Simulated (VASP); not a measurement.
CdAg:

```
Cd Ag
1.0
     3.33000    0.00000    0.00000
     0.00000    3.33000    0.00000
     0.00000    0.00000    3.33000
Cd Ag
1 1
Direct
  0.50000 0.50000 0.50000
  0.00000 0.00000 0.00000
```

| Quantity | Value |
| --- | --- |
| Program | VASP 6.6.1 |
| Task | relaxation of cell and atoms |
| Functional | PBE |
| Potentials or basis | VASP PAW PBE potentials, release 64 (Cd, Ag) |
| Cutoff | 600 eV |
| k mesh | 12 × 12 × 12 |
| Occupations | gaussian, width 0.1 eV |
| Spin | no spin polarisation |

At the start: pressure 4.7 GPa; volume 18.46 Å³/atom.

Task: How do energy, volume and symmetry change on relaxing?

Result: Over 3 steps the energy falls by 14.2 meV/atom and the volume is 19.49 Å³/atom (+5.6 %); space group Pm-3m (No. 221, to 0.05 Å).

The path:
| step | energy change (eV) | largest force (eV/Å) | pressure (GPa) | volume (Å³) |
| --- | --- | --- | --- | --- |
| 1 | 0.0000 | 0.0000 | 4.69 | 36.93 |
| 2 | -0.0239 | 0.0000 | -1.59 | 39.89 |
| 3 | -0.0284 | 0.0000 | 0.02 | 38.99 |

Final structure:
```
CELL_PARAMETERS angstrom
3.39079 0.00000 0.00000
0.00000 3.39079 0.00000
0.00000 0.00000 3.39079
ATOMIC_POSITIONS crystal
Cd 0.50000 0.50000 0.50000
Ag 0.00000 0.00000 0.00000
```

The PBE cell relaxation behind this (2 atoms in its input) took 53 s of wall time on one MPI rank of Intel Xeon 6975P-C (Granite Rapids). Launch command: `mpirun -np 1 vasp_std > vasp.out`. The host was shared with other jobs.
